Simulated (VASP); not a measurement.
# Mg3Cd: single point with PBEsol

Crystal: Mg3Cd.

```
Mg Cd
1.0
     4.40608    0.00000    0.00000
     0.00000    4.40608    0.00000
     0.00000    0.00000    4.40608
Mg Cd
3 1
Direct
  0.50000 0.50000 0.00000
  0.50000 0.00000 0.50000
  0.00000 0.50000 0.50000
  0.00000 0.00000 0.00000
```

The cell comes from a database or a generator and needn't be the stable form of this composition.

| Property | Result |
| --- | --- |
| Program | VASP 6.6.1 |
| Task | single point |
| Functional | PBEsol |
| Potentials or basis | VASP PAW PBE potentials, release 64 (Mg, Cd) |
| Cutoff | 520 eV |
| k mesh | 5 × 5 × 5 |
| Occupations | fermi-dirac, width 0.1 eV |
| Spin | no spin polarisation |

The pressure is 0.3 GPa. The band gap on the k mesh is none (metal or under the smearing width).

Levels at points of the mesh, in eV from the Fermi level:
```
           k point  band 5  band 6  band 7  band 8  band 9  band 10  band 11  band 12  band 13  band 14
(0.00, 0.00, 0.00)   -8.82   -7.80   -0.49   -0.49   -0.49    -0.06     1.61     1.61     7.08     7.09
```

It took 16 s on 1 thread of Intel(R) Xeon(R) Platinum 8559C (Emerald Rapids) (shared host), peak memory 0.2 GiB.

Caveat: the PAW data sets were made with another functional, which shifts forces and pressure a little.
